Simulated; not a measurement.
# Two states of NaFeO₂

```
CELL_PARAMETERS angstrom
5.72528 0.00000 0.00000
0.00000 7.20303 0.00000
0.00000 0.00000 5.42751
ATOMIC_POSITIONS crystal
Fe 0.06200 0.13000 0.00000
Fe 0.93800 0.87000 0.50000
Fe 0.43800 0.63000 0.50000
Fe 0.56200 0.37000 0.00000
Na 0.41600 0.15100 0.48900
Na 0.58400 0.84900 0.98900
Na 0.08400 0.65100 0.98900
Na 0.91600 0.34900 0.48900
O 0.04300 0.08400 0.33900
O 0.95700 0.91600 0.83900
O 0.45700 0.58400 0.83900
O 0.54300 0.41600 0.33900
O 0.38000 0.15300 0.92700
O 0.62000 0.84700 0.42700
O 0.12000 0.65300 0.42700
O 0.88000 0.34700 0.92700
```

Level: PBE, with U_eff = 2.89 eV on Fe d (all-electron-ortho-atomic projectors); 420 eV; 3×3×4 Γ-centred mesh; fermi-dirac occupations (width 0.1 eV); the program, fixed geometry.

State A: Fe1 up, Fe2 up, Fe3 up, Fe4 down, O9 up, O10 up, O14 up, O15 up (collinear spin). State B: Fe1 down, Fe2 up, Fe3 down, Fe4 up (collinear spin).

Task: Which state is lower, and how do they differ?

Result: State B is lower by 49.1 meV an atom at zero smearing.

```
state  free energy (meV/atom)  largest moment in a small sphere (μB)  net moment (μB/cell)  gap on mesh (eV)  pressure (GPa)  largest force (eV/Å)
    A                    49.0                                   3.68                 10.00              1.63             2.7                  0.76
    B                     0.0                                   3.53                  0.00              2.73             1.1                  0.73
```

Origin: a database entry at a rescaled volume. Caveats: an odd or shifted mesh can miss the band edges, so this level's true gap may be smaller; gaps of Fe, Co and Ni magnets come out low on these datasets.

Run times: of two timed runs behind this (inputs of 16 atoms), the shorter took 2.9 min of wall time and the longer 3 min, on 2 threads of Arm Neoverse V1. Launch command: `dft run input.yaml --threads 2 --pin off --max-ram 5120MiB --backend cpu --events-out ev --progress --plain --runs-dir out`. The hosts were shared with other jobs. The program was a development build.
